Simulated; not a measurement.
A run of the program is set up as follows.

File input.yaml:

```yaml
crystal:
  lattice:
    - [3.6851279116, 0.0, 0.0]
    - [-1.8425639558, 3.1914143876, 0.0]
    - [0.0, 0.0, 6.6347506049]
  atoms:
    - { symbol: Te, position: [0.6666666667, 0.3333333333, 0.25166794] }
    - { symbol: Se, position: [0.3333333333, 0.6666666667, 0.76961768] }
    - { symbol: Ti, position: [0.0, 0.0, 0.97871539] }
hamiltonian:
  xc: revpbe
  pseudopotentials: { kind: paw }
  dispersion: d3bj
kpoints:
  mp_grid: { grid: [6, 6, 3] }
scf:
  occupations: { method: fermi_dirac, width: 0.02 }
phonons:
  method: dfpt
```

Potentials or basis: built-in PAW.

Run with:

```bash
$ dft run input.yaml --threads 2 --pin off --max-ram 5632MiB --backend cpu --events-out ev --progress --plain --runs-dir out
```

Q: Estimate the highest phonon frequency at Γ.

A: 299 cm⁻¹.

Q: Predict the band gap on the k mesh.

A: None (metal or under the smearing width).

Phonon frequencies in cm⁻¹ (negative: imaginary):
| q point | frequencies |
| --- | --- |
| (0.000, 0.000, 0.000) | 0 0 0 109 109 164 188 188 299 |

 Spin-orbit coupling is left out, which matters for the levels of Te.
